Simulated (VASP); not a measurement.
Here is a VASP 6.6.1 calculation.

The input INCAR:

```
ALGO = Normal
AMIX = 0.2
AMIX_MAG = 0.8
BMIX = 1E-4
BMIX_MAG = 1E-4
EDIFF = 1E-6
EDIFFG = -0.025
ENCUT = 450
GGA = PE
IBRION = 2
ICORELEVEL = 1
ISIF = 2
ISMEAR = 0
ISPIN = 2
ISYM = 0
LASPH = T
LCHARG = F
LORBIT = 11
LREAL = Auto
LUSENCCL = F
LWAVE = F
MAGMOM = 0 0 0 0 0 0 0 0 0 0 0 0 0 0 0 0 0 0 0 0 0 0 0 0 0 0 0 0 0 0 0 0 0 0.666667 0 0.666667 0.666667 0 0 0 0 0 0 0 0 0
NELM = 150
NSW = 70
PREC = Normal
SIGMA = 0.01
```

The input KPOINTS:

```
k-points
0
Monkhorst-Pack
  2 2 2
```

The input POSCAR:

```
GaN
1.0
   -3.2177240000     -5.5732640000      5.2440550000
    6.4354500000      0.0000000000      5.2440550000
   -3.2177260000      5.5732640000      5.2440550000
Ga N
23 23
Direct
    0.6663953300      0.3330618300      0.9997288300
    0.9997286700      0.6663951700      0.3330621700
    0.6663953300      0.8330618300      0.4997288300
    0.9997286700      0.1663951700      0.8330621700
    0.1663953300      0.3330618300      0.4997288300
    0.4997286700      0.6663951700      0.8330621700
    0.8330620000      0.9997285000      0.1663955000
    0.3330620000      0.4997285000      0.1663955000
    0.3330620000      0.9997285000      0.6663955000
    0.1663953300      0.8330618300      0.9997288300
    0.4997286700      0.1663951700      0.3330621700
    0.6663953300      0.4997288300      0.3330618300
    0.4997286700      0.3330621700      0.6663951700
    0.8330620000      0.6663955000      0.9997285000
    0.4997286700      0.8330621700      0.1663951700
    0.8330620000      0.1663955000      0.4997285000
    0.9997286700      0.3330621700      0.1663951700
    0.3330620000      0.6663955000      0.4997285000
    0.6663953300      0.9997288300      0.8330618300
    0.1663953300      0.4997288300      0.8330618300
    0.1663953300      0.9997288300      0.3330618300
    0.9997286700      0.8330621700      0.6663951700
    0.3330620000      0.1663955000      0.9997285000
    0.6252713300      0.2919378300      0.4586048300
    0.4586046700      0.1252711700      0.7919381700
    0.7919380000      0.4586045000      0.1252715000
    0.4586046700      0.6252711700      0.2919381700
    0.7919380000      0.9586045000      0.6252715000
    0.9586046700      0.1252711700      0.2919381700
    0.2919380000      0.4586045000      0.6252715000
    0.6252713300      0.7919378300      0.9586048300
    0.1252713300      0.2919378300      0.9586048300
    0.1252713300      0.7919378300      0.4586048300
    0.9548105200      0.6193319400      0.7888487200
    0.2919380000      0.9586045000      0.1252715000
    0.7983083500      0.6326580200      0.4525846600
    0.6159190800      0.4517038800      0.8011848400
    0.9586046700      0.7919381700      0.1252711700
    0.6252713300      0.9586048300      0.2919378300
    0.1252713300      0.4586048300      0.2919378300
    0.4586046700      0.7919381700      0.6252711700
    0.7919380000      0.1252715000      0.9586045000
    0.2919380000      0.6252715000      0.9586045000
    0.2919380000      0.1252715000      0.4586045000
    0.1252713300      0.9586048300      0.7919378300
    0.4586046700      0.2919381700      0.1252711700
```

Potentials or basis: VASP PAW PBE potentials, release 64 (Ga_d, N).

The run is started by

```sh
$ cat potpaw_PBE.64/Ga_d/POTCAR potpaw_PBE.64/N/POTCAR > POTCAR
$ mpirun -np 1 vasp_std > vasp.out
```

Predict the energy gained by relaxing.

9.8 meV/atom.

Estimate the net moment.

2.00 μB per cell.

Forces in eV/Å, atoms in the order of the input:
```
Ga  -0.003  0.002  0.003
Ga   0.004 -0.009  0.002
Ga  -0.001 -0.003  0.004
Ga  -0.010  0.008  0.005
Ga   0.006 -0.013  0.001
Ga  -0.004  0.005 -0.002
Ga   0.002 -0.002  0.004
Ga   0.004  0.003  0.001
Ga  -0.001  0.000  0.000
Ga   0.001  0.000 -0.007
Ga  -0.001  0.002  0.014
Ga   0.007 -0.004 -0.002
Ga   0.004  0.004 -0.002
Ga   0.001  0.000 -0.001
Ga  -0.002 -0.004  0.002
Ga  -0.004  0.001  0.000
Ga   0.002  0.001 -0.002
Ga  -0.002  0.004 -0.001
Ga  -0.005 -0.010  0.001
Ga   0.004  0.001 -0.006
Ga  -0.006  0.006  0.003
Ga   0.000  0.002 -0.003
Ga  -0.002  0.001 -0.001
N    0.004  0.002  0.009
N    0.001 -0.007  0.002
N   -0.001 -0.001 -0.002
N   -0.003  0.006  0.003
N    0.003  0.000 -0.001
N    0.002 -0.002  0.000
N   -0.001 -0.004 -0.001
N    0.006 -0.004 -0.001
N   -0.004  0.000  0.002
N   -0.004 -0.001  0.000
N   -0.001  0.004 -0.017
N   -0.001  0.003 -0.005
N    0.002 -0.004  0.007
N   -0.001  0.012 -0.006
N    0.005 -0.002 -0.003
N    0.000 -0.004  0.010
N    0.006 -0.005 -0.003
N   -0.001  0.002 -0.003
N   -0.002  0.003 -0.002
N    0.001  0.007 -0.008
N   -0.005 -0.004  0.006
N   -0.002  0.000  0.001
N    0.001  0.005  0.001
```

The PBE relaxation behind this (46 atoms in its input) took 2.8 h on one NVIDIA H100 GPU, with one MPI rank of AMD EPYC 7R13 (Zen 3). The host and GPU were shared, so the time is rough.
